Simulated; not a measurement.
Input, command and steps of a relaxation.

```yaml
crystal:
  lattice:
    - [2.4301466435, -1.4032699394, 0.1183126574]
    - [2.4301466435, 1.4032699394, 0.1183126574]
    - [-0.4118940324, 0.0, 4.3599031119]
  atoms:
    - { symbol: Co, position: [0.3633332024, 0.3633332024, 0.2166652456], spin: 0.65 }
    - { symbol: O, position: [0.7051591109, 0.7051591109, 0.4292337153] }
    - { symbol: O, position: [0.0215076867, 0.0215076867, 0.004101039] }
basis:
  ecutwfc: 420
kpoints:
  mp_grid: { grid: [18, 18, 10] }
hamiltonian:
  xc: pbe
  dispersion: d3bj
scf:
  occupations: { method: gaussian, width: 0.1 }
output:
  forces: true
  stress: true
  eigenvalues: true
  populations: true
magnetization:
  spin_polarized: true
relax:
  adjacent_minimum: "off"
  f_tol: 0.005
  max_steps: 80
  cell: { stress_tol: 0.05 }
```

```bash
dft run input.yaml --threads 1 --pin off --max-ram 2560MiB --backend cpu --events-out ev --progress --plain --runs-dir out
```

Method: DFT PBE+D3(BJ), scalar-relativistic, plane waves, PAW.

Of 11 frames 9 are shown, positions in Å and forces in eV/Å; the SCF threshold varies from step to step. Steps run on the plane waves of an earlier cell, with a Pulay correction in the pressure. The basis is chosen afresh for the last frame, the zero of the energies, and at times for earlier ones too; energy and pressure step there, also at an unchanged geometry.

```xyz
3
Lattice="2.4301 -1.4033 0.1183 2.4301 1.4033 0.1183 -0.4119 0.0000 4.3599" Properties=species:S:1:pos:R:3:forces:R:3 pbc="T T T" step=1 free_energy_over_end_meV_per_atom=0.51 pressure_GPa=0.03
Co    1.6767    0.0000    1.0306    0.0000    0.0000    0.0000
O     3.2505    0.0000    2.0383   -0.0022    0.0000    0.0140
O     0.1028    0.0000    0.0230    0.0022    0.0000   -0.0140
3
Lattice="2.4290 -1.4030 0.1276 2.4290 1.4030 0.1276 -0.3952 0.0000 4.3625" Properties=species:S:1:pos:R:3:forces:R:3 pbc="T T T" step=2 free_energy_over_end_meV_per_atom=0.36 pressure_GPa=0.03
Co    1.6794    0.0000    1.0379    0.0000    0.0000    0.0000
O     3.2492    0.0000    2.0523   -0.0033    0.0000    0.0094
O     0.1097    0.0000    0.0235    0.0033    0.0000   -0.0094
3
Lattice="2.4270 -1.4026 0.1462 2.4270 1.4026 0.1462 -0.3613 0.0000 4.3599" Properties=species:S:1:pos:R:3:forces:R:3 pbc="T T T" step=3 free_energy_over_end_meV_per_atom=0.15 pressure_GPa=0.02
Co    1.6853    0.0000    1.0509    0.0000    0.0000    0.0000
O     3.2470    0.0000    2.0785   -0.0042    0.0000   -0.0024
O     0.1236    0.0000    0.0233    0.0042    0.0000    0.0024
3
Lattice="2.4271 -1.4028 0.1468 2.4271 1.4028 0.1468 -0.3603 0.0000 4.3593" Properties=species:S:1:pos:R:3:forces:R:3 pbc="T T T" step=4 free_energy_over_end_meV_per_atom=0.15 pressure_GPa=0.00
Co    1.6856    0.0000    1.0512    0.0000    0.0000    0.0000
O     3.2471    0.0000    2.0790   -0.0028    0.0000   -0.0010
O     0.1242    0.0000    0.0234    0.0028    0.0000    0.0010
3
Lattice="2.4271 -1.4028 0.1468 2.4271 1.4028 0.1468 -0.3603 0.0000 4.3593" Properties=species:S:1:pos:R:3:forces:R:3 pbc="T T T" step=5 free_energy_over_end_meV_per_atom=0.11 pressure_GPa=0.01
Co    1.6856    0.0000    1.0512    0.0000    0.0000    0.0000
O     3.2471    0.0000    2.0790   -0.0036    0.0000   -0.0009
O     0.1242    0.0000    0.0234    0.0036    0.0000    0.0009
3
Lattice="2.4260 -1.4030 0.1579 2.4260 1.4030 0.1579 -0.3400 0.0000 4.3584" Properties=species:S:1:pos:R:3:forces:R:3 pbc="T T T" step=7 free_energy_over_end_meV_per_atom=0.04 pressure_GPa=0.02
Co    1.6892    0.0000    1.0591    0.0000    0.0000    0.0000
O     3.2457    0.0000    2.0939   -0.0005    0.0000    0.0014
O     0.1327    0.0000    0.0243    0.0005    0.0000   -0.0014
3
Lattice="2.4253 -1.4032 0.1657 2.4253 1.4032 0.1657 -0.3259 0.0000 4.3577" Properties=species:S:1:pos:R:3:forces:R:3 pbc="T T T" step=8 free_energy_over_end_meV_per_atom=0.00 pressure_GPa=-0.02
Co    1.6918    0.0000    1.0646    0.0000    0.0000    0.0000
O     3.2450    0.0000    2.1045   -0.0002    0.0000   -0.0015
O     0.1385    0.0000    0.0247    0.0002    0.0000    0.0015
3
Lattice="2.4253 -1.4032 0.1657 2.4253 1.4032 0.1657 -0.3259 0.0000 4.3577" Properties=species:S:1:pos:R:3:forces:R:3 pbc="T T T" step=9 free_energy_over_end_meV_per_atom=0.01 pressure_GPa=-0.02
Co    1.6918    0.0000    1.0646    0.0000    0.0000    0.0000
O     3.2450    0.0000    2.1045   -0.0005    0.0000   -0.0015
O     0.1385    0.0000    0.0247    0.0005    0.0000    0.0015
3
Lattice="2.4248 -1.4032 0.1696 2.4248 1.4032 0.1696 -0.3189 0.0000 4.3585" Properties=species:S:1:pos:R:3:forces:R:3 pbc="T T T" step=11 free_energy_over_end_meV_per_atom=0.00 pressure_GPa=0.02
Co    1.6929    0.0000    1.0676    0.0000    0.0000    0.0000
O     3.2444    0.0000    2.1099   -0.0003    0.0000    0.0021
O     0.1415    0.0000    0.0253    0.0003    0.0000   -0.0021
```

Time: 12 min on 1 thread of Arm Neoverse V2 (shared host), peak memory 1 GiB.

The cell holds one magnetic atom, so it can only be ferromagnetic; an antiferromagnetic order may lie lower. An atom lies near a switch of its D3 coefficient C6 between reference coordination numbers, so the dispersion energy changes steeply there and can make or shift the minimum.